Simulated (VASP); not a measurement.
## TaS2: density of states with vdW-DF-cx

The system is TaS2.

```
Ta S
1.0
     3.35000    0.00000    0.00000
    -1.67500    2.90119    0.00000
     0.00000    0.00000    5.86000
Ta S
1 2
Direct
  0.96062 0.96562 0.99402
  0.72096 0.36771 0.75463
  0.34219 0.63650 0.24170
```

The cell isn't the ideal one: atoms moved at random, drawn with an rms of 0.1 Å.

* Program: VASP 6.6.1
* Task: density of states
* Functional: vdW-DF-cx
* Potentials or basis: VASP PAW PBE potentials, release 64 (Ta_sv_GW, S_GW)
* Cutoff: 600 eV
* k mesh: 9 × 9 × 5
* Occupations: gaussian, width 0.1 eV
* Spin: no spin polarisation
* k mesh for the DOS: 14 × 14 × 8
* Occupations for the DOS: tetrahedron
* Further INCAR settings: ALGO = Normal; EDIFF = 1e-06

```json
{"Valence electrons inside the program's atomic spheres": "Ta 11.99; S 3.82, 3.78"}
```

Levels at points of the mesh, in eV from the Fermi level:
```
           k point  band 9  band 10  band 11  band 12  band 13  band 14  band 15  band 16
(0.00, 0.00, 0.00)   -4.39    -1.68    -1.56    -1.46     0.20     0.49     0.93     3.47
(0.50, 0.00, 0.00)   -4.85    -4.56    -3.36    -2.33    -0.55     2.35     2.96     4.35
(0.00, 0.50, 0.00)   -4.52    -4.04    -3.64    -2.52    -0.64     2.23     2.76     3.97
(0.50, 0.50, 0.00)   -4.81    -4.24    -3.41    -2.53    -0.41     2.26     2.92     4.02
(0.00, 0.00, 0.50)   -4.51    -3.31    -1.67    -1.62     0.35     0.64     1.40     3.61
(0.50, 0.00, 0.50)   -4.77    -4.46    -2.51    -2.10    -0.74     2.34     2.95     4.19
(0.00, 0.50, 0.50)   -4.59    -4.11    -2.72    -2.43    -0.82     2.24     2.77     3.40
(0.50, 0.50, 0.50)   -4.66    -4.27    -2.61    -2.27    -0.62     2.27     2.92     3.34
```

States per cell in windows of 0.5 eV (zero at the Fermi level; states under -8 eV left out):
| from (eV) | total | Ta1_d | S2_p | S3_p | Ta1_s | S2_d | S3_d |
| --- | --- | --- | --- | --- | --- | --- | --- |
| -8.0 | 0.00 | 0.00 | 0.00 | 0.00 | 0.00 | 0.00 | 0.00 |
| -7.5 | 0.12 | 0.01 | 0.02 | 0.02 | 0.05 | 0.00 | 0.00 |
| -7.0 | 0.53 | 0.06 | 0.08 | 0.07 | 0.18 | 0.00 | 0.00 |
| -6.5 | 0.91 | 0.12 | 0.16 | 0.12 | 0.25 | 0.00 | 0.00 |
| -6.0 | 1.30 | 0.19 | 0.22 | 0.20 | 0.12 | 0.00 | 0.00 |
| -5.5 | 1.21 | 0.20 | 0.21 | 0.19 | 0.12 | 0.01 | 0.01 |
| -5.0 | 1.47 | 0.32 | 0.30 | 0.22 | 0.08 | 0.01 | 0.01 |
| -4.5 | 1.76 | 0.38 | 0.32 | 0.33 | 0.05 | 0.01 | 0.01 |
| -4.0 | 1.18 | 0.21 | 0.23 | 0.24 | 0.06 | 0.01 | 0.01 |
| -3.5 | 0.94 | 0.10 | 0.19 | 0.22 | 0.05 | 0.00 | 0.00 |
| -3.0 | 1.26 | 0.12 | 0.27 | 0.31 | 0.04 | 0.00 | 0.00 |
| -2.5 | 1.07 | 0.09 | 0.24 | 0.29 | 0.02 | 0.00 | 0.00 |
| -2.0 | 0.36 | 0.03 | 0.09 | 0.10 | 0.01 | 0.00 | 0.00 |
| -1.5 | 0.03 | 0.00 | 0.01 | 0.01 | 0.00 | 0.00 | 0.00 |
| -1.0 | 0.15 | 0.06 | 0.01 | 0.01 | 0.01 | 0.00 | 0.00 |
| -0.5 | 0.84 | 0.39 | 0.06 | 0.06 | 0.04 | 0.02 | 0.01 |
| 0.0 | 0.73 | 0.35 | 0.06 | 0.05 | 0.03 | 0.02 | 0.01 |
| 0.5 | 0.41 | 0.20 | 0.03 | 0.03 | 0.02 | 0.01 | 0.01 |
| 1.0 | 0.93 | 0.43 | 0.09 | 0.10 | 0.02 | 0.02 | 0.01 |
| 1.5 | 1.08 | 0.59 | 0.08 | 0.09 | 0.02 | 0.02 | 0.01 |
| 2.0 | 1.19 | 0.77 | 0.06 | 0.06 | 0.07 | 0.02 | 0.01 |
| 2.5 | 0.74 | 0.52 | 0.02 | 0.02 | 0.13 | 0.01 | 0.01 |
| 3.0 | 0.18 | 0.07 | 0.01 | 0.02 | 0.00 | 0.01 | 0.01 |
| 3.5 | 1.34 | 0.56 | 0.09 | 0.10 | 0.03 | 0.05 | 0.05 |
| 4.0 | 0.50 | 0.20 | 0.03 | 0.03 | 0.04 | 0.02 | 0.02 |
| 4.5 | 0.03 | 0.01 | 0.00 | 0.00 | 0.00 | 0.00 | 0.00 |
| 5.0 | 0.00 | 0.00 | 0.00 | 0.00 | 0.00 | 0.00 | 0.00 |
| 5.5 | 0.00 | 0.00 | 0.00 | 0.00 | 0.00 | 0.00 | 0.00 |
| 6.0 | 0.00 | 0.00 | 0.00 | 0.00 | 0.00 | 0.00 | 0.00 |
| 6.5 | 0.00 | 0.00 | 0.00 | 0.00 | 0.00 | 0.00 | 0.00 |
| 7.0 | 0.00 | 0.00 | 0.00 | 0.00 | 0.00 | 0.00 | 0.00 |
| 7.5 | 0.00 | 0.00 | 0.00 | 0.00 | 0.00 | 0.00 | 0.00 |

It took 15 min on 1 thread of AMD EPYC 7R43 64-Core Processor (Zen 3), on a shared host, peak memory 1.3 GiB.

 Spin-orbit coupling is left out, which matters for the levels of Ta.
